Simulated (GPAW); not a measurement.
# Te2W (Pmn2_1) in GPAW: single point with PBE

Aim: the single point of Te2W with PBE.

Everything below comes from runs of GPAW 26.7.0. Logs are shortened: lines on timing, memory, paths and dates and some standing lists are left out, and cuts for length are marked. The log counts tension as positive stress, the text compression.

## (1) The structure

Symmetry: Pmn2_1, No. 31, orthorhombic system. The conventional cell has a = 3.496 Å, b = 6.282 Å, c = 14.070 Å, α = 90.00°, β = 90.00°, γ = 90.00°. Around W (site symmetry m) lie 6 Te at 2.71 to 2.82 Å and 2 W at 2.86 Å. Around W (site symmetry m) lie 6 Te at 2.71 to 2.82 Å and 2 W at 2.86 Å. Around Te (site symmetry m) lie 3 W at 2.71 to 2.72 Å. Around Te (site symmetry m) lie 3 W at 2.81 Å. Te (site symmetry m) has 3 W at 2.71 Å as nearest neighbours. Te (site symmetry m) has 3 W at 2.82 Å as nearest neighbours.

## (2) Single point, PBE

File run.py:

```python
from ase import Atoms
from ase.dft.bandgap import bandgap
from ase.io import write
from ase.units import GPa
from gpaw import GPAW, PW

atoms = Atoms(['W', 'W', 'W', 'W', 'Te', 'Te', 'Te', 'Te', 'Te', 'Te', 'Te', 'Te'],
              cell=[[3.496, 0.0, 0.0],
                    [0.0, 6.282, 0.0],
                    [0.0, 0.0, 14.07]],
              scaled_positions=[[0.0, 0.9005, 0.5],
                                [0.5, 0.0995, 0.0],
                                [0.5, 0.5414, 0.5149],
                                [0.0, 0.4586, 0.0149],
                                [0.5, 0.8002, 0.36],
                                [0.0, 0.1998, 0.86],
                                [0.0, 0.8517, 0.1107],
                                [0.5, 0.1483, 0.6107],
                                [0.5, 0.3559, 0.1551],
                                [0.0, 0.6441, 0.6551],
                                [0.0, 0.2941, 0.4035],
                                [0.5, 0.7059, 0.9035]],
              pbc=True)

calc = GPAW(mode=PW(600),
            xc='PBE',
            kpts={'size': (8, 5, 2), 'gamma': True},
            occupations={'name': 'methfessel-paxton', 'order': 0, 'width': 0.011},
            nbands=87,
            convergence={'density': 1e-05, 'energy': 1e-05},
            maxiter=150,
            txt='gpaw.txt')
atoms.calc = calc
energy = atoms.get_potential_energy()
forces = atoms.get_forces()
stress = atoms.get_stress()
calc.write('gs.gpw')
write('result.traj', atoms)
print(f'Energy: {energy:.6f} eV')
print('Forces (eV/A):')
print(forces.round(4))
print('Stress (GPa):', (stress / GPa).round(3))
print('Fermi level:', round(calc.get_fermi_level(), 4), 'eV')
print(f'Gap: {bandgap(calc)[0]:.4f} eV, direct: {bandgap(calc, direct=True)[0]:.4f} eV')
```

Potentials or basis: GPAW PAW data sets (gpaw-data 1.2.1), pw.

Command:

```sh
$ OMP_NUM_THREADS=1 python run.py
```

gpaw.txt:

```text
__  _  _
 | _ |_)|_||  |
 |__||  | ||/\| - 26.7.0

Input parameters:
  mode=PW(ecut=600.0),
  convergence={'density': 1e-05, 'energy': 1e-05},
  kpts=MonkhorstPack(size=(8, 5, 2), gamma=True),
  maxiter=150,
  nbands=87,
  occupations=Occupations(name='methfessel-paxton', order=0, width=0.011),
  xc=XC(name='PBE')

Diagonalizing LCAO Hamiltonian
Converting LCAO to pw mode
     .--------.
    /|        |
   / |        |
  /  |  Te    |
 *   |        |
 |   |        |
 |Te |        |
 |  Te        |
 |   |        |
 |   W        |
 |   |TeW     |
 |   |        |
 |   |   Te   |
 |Te |        |
 |   |        |
 |   |        |
 |  Te        |
 |   .-Te-----.
 |  /        /
 | W        /
 |/        /
 *----W---*

Atoms  # Å, Bohr magnetons
|    | symbol |        x |        y |         z |    initial magnetic moments |
|----|--------|----------|----------|-----------|-----------------------------|
|  0 |      W | 0.000000 | 5.656941 |  7.035000 | ( 0.0000,  0.0000,  0.0000) |
|  1 |      W | 1.748000 | 0.625059 |  0.000000 | ( 0.0000,  0.0000,  0.0000) |
|  2 |      W | 1.748000 | 3.401075 |  7.244643 | ( 0.0000,  0.0000,  0.0000) |
|  3 |      W | 0.000000 | 2.880925 |  0.209643 | ( 0.0000,  0.0000,  0.0000) |
|  4 |     Te | 1.748000 | 5.026856 |  5.065200 | ( 0.0000,  0.0000,  0.0000) |
|  5 |     Te | 0.000000 | 1.255144 | 12.100200 | ( 0.0000,  0.0000,  0.0000) |
|  6 |     Te | 0.000000 | 5.350379 |  1.557549 | ( 0.0000,  0.0000,  0.0000) |
|  7 |     Te | 1.748000 | 0.931621 |  8.592549 | ( 0.0000,  0.0000,  0.0000) |
|  8 |     Te | 1.748000 | 2.235764 |  2.182257 | ( 0.0000,  0.0000,  0.0000) |
|  9 |     Te | 0.000000 | 4.046236 |  9.217257 | ( 0.0000,  0.0000,  0.0000) |
| 10 |     Te | 0.000000 | 1.847536 |  5.677245 | ( 0.0000,  0.0000,  0.0000) |
| 11 |     Te | 1.748000 | 4.434464 | 12.712245 | ( 0.0000,  0.0000,  0.0000) |

Unit cell  # Å
| periodic |        x |        y |         z |   lengths |    angles |
|----------|----------|----------|-----------|-----------|-----------|
|      yes | 3.496000 | 0.000000 |  0.000000 |  3.496000 | 90.000000 |
|      yes | 0.000000 | 6.282000 |  0.000000 |  6.282000 | 90.000000 |
|      yes | 0.000000 | 0.000000 | 14.070000 | 14.070000 | 90.000000 |

Number of symmetries: 2
Symmetry operations  # r_c * U_cc + t_c -> r_c
|   | kind |            matrix            |
|---|------|------------------------------|
| 0 |  E   |  1, 0, 0,  0, 1, 0,  0, 0, 1 |
| 1 |  σ   | -1, 0, 0,  0, 1, 0,  0, 0, 1 |

BZ-sampling:
  Number of BZ points: 80
  Number of IBZ points: 30

  Monkhorst-Pack size: [8, 5, 2]
  Monkhorst-Pack shift: [0.0625, 0.0, 0.25]

K-points  # in reciprocal-cell coordinates
|     |                                coordinates |     weight |
|-----|--------------------------------------------|------------|
|   0 | (  0.00000000,   0.00000000,   0.00000000) | 0.01250000 |
|   1 | (  0.00000000,   0.00000000,   0.50000000) | 0.01250000 |
|   2 | (  0.00000000,   0.20000000,   0.00000000) | 0.02500000 |
|   3 | (  0.00000000,   0.20000000,   0.50000000) | 0.02500000 |
|   4 | (  0.00000000,   0.40000000,   0.00000000) | 0.02500000 |
|   5 | (  0.00000000,   0.40000000,   0.50000000) | 0.02500000 |
|   6 | (  0.12500000,   0.00000000,   0.00000000) | 0.02500000 |
|   7 | (  0.12500000,   0.00000000,   0.50000000) | 0.02500000 |
|   8 | (  0.12500000,   0.20000000,   0.00000000) | 0.05000000 |
|   9 | (  0.12500000,   0.20000000,   0.50000000) | 0.05000000 |
| ... |                                            |            |
|  29 | (  0.50000000,   0.40000000,   0.50000000) | 0.02500000 |

Plane wave coefficients: 10356
Cutoff: 600.0 eV

Spin-components: 1 (collinear spins)
Bands:           87
Projectors:      64
Spin-degeneracy: 2
Datatype:        complex128

Parallelization:
  kpt:    1
  domain: 1
  band:   1

Density:
  Valence electrons: 104.0
  Components: 1
  Grid points: [20 36 80]
  Charge: 0.0  # |e|

Potential:
  Grid points: [20 36 80]

species:
  W:
    name:    Tungsten
    Z:       74.0
    valence: 14
    core:    60
    charge:  0.0  # [|e|]
    compensation charges:
      type: gauss
      rc: 0.40  # [Å]
      lmax: 2
    cutoffs:
      filter: 2.36  # [Å]
      core: 3.02  # [Å]
    projectors
    | kind |    occ | energy [eV] | rcut [Å] |
    |------|--------|-------------|----------|
    |   5s |  2.000 |     -78.830 |    1.344 |
    |   6s |  2.000 |      -5.697 |    1.344 |
    |   5p |  6.000 |     -43.233 |    1.355 |
    |   6p |  0.000 |      -1.367 |    1.355 |
    |   5d |  4.000 |      -4.494 |    1.228 |
    |    d |        |      22.717 |    1.228 |

    Using partial waves for W as LCAO basis

  Te:
    name:    Tellurium
    Z:       52.0
    valence: 6
    core:    46
    charge:  0.0  # [|e|]
    compensation charges:
      type: gauss
      rc: 0.36  # [Å]
      lmax: 2
    cutoffs:
      filter: 2.09  # [Å]
      core: 3.17  # [Å]
    projectors
    | kind |    occ | energy [eV] | rcut [Å] |
    |------|--------|-------------|----------|
    |   5s |  2.000 |     -15.089 |    1.180 |
    |   5p |  4.000 |      -5.955 |    1.196 |
    |    s |        |      12.123 |    1.180 |
    |    p |        |      21.256 |    1.196 |
    |    d |        |       0.000 |    1.238 |

    Using partial waves for Te as LCAO basis

Reference energy: -3233412.154091  # eV

eigensolver:
  PPCG
  Converge bands: occupied
  niter=2

density mixing:
  MSR1-Mixer
  Pratt-step length: 0.05
  Maximum mixing coefficient: 0.75
  Old densities: 10
  SVD Regularization: 0.005
  Good broyden scale: 1.0
  Trust region scale: 1.0
  Backstep threshold: 4.0
  History deletion threshold: 6.0
  Fourier metric: weight=20.0, sigma=0.015

occupation numbers:
  Methfessel-Paxton:
    width: 0.0110  # eV
    order: 0

poisson solver:
  ecut: 4800.0  # eV

xc functional:
  name: PBE with 2 nearest neighbor stencil

convergence criteria:
- Maximum integral of absolute [dens]ity change: 1e-05 electrons / valence electron
- Maximum [total energy] change in last 3 cyles: 1e-05 eV / valence electron
- Maximum integral of absolute [eigenst]ate change: 4e-08 eV^2 / valence electron
maximum number of iterations: 150

SCF iterations
|iter     | |      energy | eigst |  dens |
|---------|-|-------------|-------|-------|
|iter:   1| |  -74.428185 | +0.17 |       |
|iter:   2| |  -74.212159 | -1.65 | -1.18 |
|iter:   3| |  -73.590241 | -1.33 | -1.20 |
|iter:   4| |  -73.182105 | -2.01 | -1.52 |
|iter:   5| |  -73.139035 | -2.70 | -1.80 |
|iter:   6| |  -73.265670 | -2.99 | -2.08 |
|iter:   7| |  -73.118592 | -3.30 | -1.93 |
|iter:   8| |  -73.119695 | -4.12 | -2.52 |
|iter:   9| |  -73.118280 | -4.42 | -2.60 |
|iter:  10| |  -73.116950 | -4.84 | -2.80 |
|iter:  11| |  -73.116673 | -5.47 | -3.11 |
|iter:  12| |  -73.116674c| -6.81 | -3.59 |
|iter:  13| |  -73.116676c| -7.09 | -4.03 |
|iter:  14| |  -73.116674c| -7.33 | -4.16 |
|iter:  15| |  -73.116674c| -7.66c| -4.56 |
|iter:  16| |  -73.116674c| -8.07c| -4.95 |
|iter:  17| |  -73.116674c| -8.86c| -5.42c|

Converged in 17 steps
Energy contributions relative to reference atoms: (reference = -3233412.154091)

Energy contributions:
  Kinetic:          89.806837
  Coulomb:         -89.166861
  Zero:              0.748643
  External:          0.000000
  Xc:              -74.505279
  Entropy:          -0.000030
  Spinorbit:         0.000000
  ----------------------------
  Free energy:     -73.116689
  Extrapolated:    -73.116674

dipole moment: (-85.577204, -0.000686, -91.494387)  # |e|*Ang

Fermi level: 8.297
Eigenvalues  # (at kpt = [0.000, 0.000, 0.000])
| band index |      eig [eV] | occ [0-2] |
|------------|---------------|-----------|
|          0 |       -65.674 |     2.000 |
|        ... |               |           |
|         44 |         7.312 |     2.000 |
|         45 |         7.506 |     2.000 |
|         46 |         7.675 |     2.000 |
|         47 |         7.795 |     2.000 |
|         48 |         7.970 |     2.000 |
|         49 |         8.185 |     2.000 |
[... 8 lines left out ...]
|         58 |        10.350 |     0.000 |
|         59 |        10.637 |     0.000 |
|        ... |               |           |
|         86 |        17.918 |     0.000 |

No gap
No difference between direct/indirect transitions

Forces  # eV/Ang
|       x |        y |        z |
|---------|----------|----------|
| 0.00000 | -0.08032 | -0.07405 |  # W    0
| 0.00000 |  0.08026 | -0.07402 |  # W    1
| 0.00000 |  0.12214 |  0.06148 |  # W    2
| 0.00000 | -0.12214 |  0.06153 |  # W    3
| 0.00000 |  0.01963 | -0.13422 |  # Te   4
| 0.00000 | -0.01967 | -0.13384 |  # Te   5
| 0.00000 |  0.01124 |  0.04384 |  # Te   6
| 0.00000 | -0.01114 |  0.04390 |  # Te   7
| 0.00000 |  0.03884 |  0.09998 |  # Te   8
| 0.00000 | -0.03886 |  0.10013 |  # Te   9
| 0.00000 | -0.00593 |  0.00250 |  # Te  10
| 0.00000 |  0.00595 |  0.00273 |  # Te  11

Stress tensor  # eV/Ang^3
|         x |         y |         z |
|-----------|-----------|-----------|
| -0.010552 |  0.000000 |  0.000000 |
|  0.000000 | -0.012078 |  0.000000 |
|  0.000000 |  0.000000 | -0.014455 |

# Writing to gs.gpw (mode='')
```

stdout:

```text
Energy: -73.116674 eV
Forces (eV/A):
[[ 0.     -0.0803 -0.0741]
 [ 0.      0.0803 -0.074 ]
 [ 0.      0.1221  0.0615]
 [ 0.     -0.1221  0.0615]
 [ 0.      0.0196 -0.1342]
 [ 0.     -0.0197 -0.1338]
 [ 0.      0.0112  0.0438]
 [ 0.     -0.0111  0.0439]
 [ 0.      0.0388  0.1   ]
 [ 0.     -0.0389  0.1001]
 [ 0.     -0.0059  0.0025]
 [ 0.      0.0059  0.0027]]
Stress (GPa): [-1.691 -1.935 -2.316  0.     0.     0.   ]
Fermi level: 8.2973 eV
Gap: 0.0000 eV, direct: 0.0000 eV
```

It took 13 min on 1 thread of Arm Neoverse V1, shared host; peak memory 0.81 GiB.

Results:

```yaml
Free_energy: -73.1167 eV
Pressure: 2.0 GPa
Largest_force: 0.137 eV/Å
Band_gap_on_the_k_mesh: none (metal or under the smearing width)
```

Forces in eV/Å, atoms in the order of the input:
```
W    0.000 -0.080 -0.074
W    0.000  0.080 -0.074
W    0.000  0.122  0.061
W    0.000 -0.122  0.062
Te   0.000  0.020 -0.134
Te   0.000 -0.020 -0.134
Te   0.000  0.011  0.044
Te   0.000 -0.011  0.044
Te   0.000  0.039  0.100
Te   0.000 -0.039  0.100
Te   0.000 -0.006  0.002
Te   0.000  0.006  0.003
```

Caveat: this functional lacks dispersion, which binds the layers, so the pressure and a relaxed spacing across them are unreliable.
